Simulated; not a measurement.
Level of theory: DFT PBE, scalar-relativistic, plane waves, PAW. All cells share a 420 eV cutoff and Γ-centred k meshes spaced at most 0.3 Å⁻¹ (0.19 for metals, 2π included).

Temperature and zero-point effects are left out. Larger cells and other orderings weren't all tried, so the list isn't exhaustive. No run is spin-polarised.

Which is lower for Na₂S, the anti-fluorite or the Ni2In structure, and by how much?

The anti-fluorite structure, by 103 meV/atom. It takes 23.6 Å³/atom against 20.8.

Which is lower for Na₂S, the anti-cotunnite or the Ni2In structure, and by how much?

The anti-cotunnite structure, by 64 meV/atom. It takes 21.7 Å³/atom against 20.8.

Which is lower for Na₂S, the anti-cotunnite or the anti-fluorite structure, and by how much?

The anti-fluorite structure, by 39 meV/atom. It takes 23.6 Å³/atom against 21.7.

Timing: 12 of the runs behind this (PBE cell relaxation) took 0.78 s to 2.8 min of wall time each (median 8.7 s), on 1 to 4 threads of various Arm Neoverse and Intel Xeon processors (where recorded). Some shared hosts; development build.
